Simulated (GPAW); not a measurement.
Here is a GPAW 26.7.0 calculation.

File run.py:

```python
from ase import Atoms
from ase.calculators.mixing import SumCalculator
from ase.filters import FrechetCellFilter
from ase.io import write
from ase.optimize import BFGS
from dftd3.ase import DFTD3
from gpaw import GPAW, PW, setup_paths

setup_paths.insert(0, '.')

atoms = Atoms(['Fe', 'Si', 'Si'],
              cell=[[2.684, 0.0, 0.0],
                    [0.0, 2.684, 0.0],
                    [0.0, 0.0, 5.128]],
              scaled_positions=[[0.0, 0.0, 0.0],
                                [0.5, 0.5, 0.73],
                                [0.5, 0.5, 0.27]],
              pbc=True)
atoms.set_initial_magnetic_moments([3.0, 0.0, 0.0])

calc = GPAW(mode=PW(600),
            xc='PBEsol',
            kpts={'size': (7, 7, 4), 'gamma': True},
            occupations={'name': 'fermi-dirac', 'width': 0.05},
            nbands=19,
            convergence={'density': 1e-05, 'forces': 0.0001},
            maxiter=150,
            txt='gpaw.txt')
atoms.calc = SumCalculator([calc, DFTD3(method='pbesol', damping='d3bj')])
opt = BFGS(FrechetCellFilter(atoms), trajectory='relax.traj', logfile='-')
done = opt.run(fmax=0.02, steps=60)
calc.write('gs.gpw')
write('result.traj', atoms)
print('Converged:', done)
print('Cell:', atoms.cell.cellpar().round(4))
print('Volume:', round(atoms.get_volume(), 4))
print(atoms.get_scaled_positions().round(5))
```

Potentials or basis: PAW data sets generated in the run's folder for this functional, pw.

The run is started by

```console
$ gpaw-setup -f PBEsol Fe Si
$ OMP_NUM_THREADS=1 python run.py
```

**Question.** Estimate the relaxed volume.

**Answer.** 12.03 Å³/atom.

**Question.** Estimate the site moments.

**Answer.** Fe +0.12; Si -0.00 μB.

**Question.** Estimate the space group after relaxing (to 0.05 Å).

**Answer.** P4/mmm (No. 123).

**Question.** What does it give for the net moment?

**Answer.** 0.11 μB per cell.

Stress tensor (GPa, compression positive):
```
-0.10  0.00  0.00
 0.00 -0.10  0.00
 0.00  0.00  0.18
```

Caveat: each step starts from the last one's moments, so a moment once lost doesn't come back; the real-space grid changes only in steps as the cell moves; pairwise dispersion overbinds metals, which lowers pressure and volume.

Time and hardware: the PBEsol+D3(BJ) cell relaxation behind this (3 atoms in its input) took 2.3 min of wall time on one thread of Arm Neoverse V1. The host was shared with other jobs, which can slow a run.
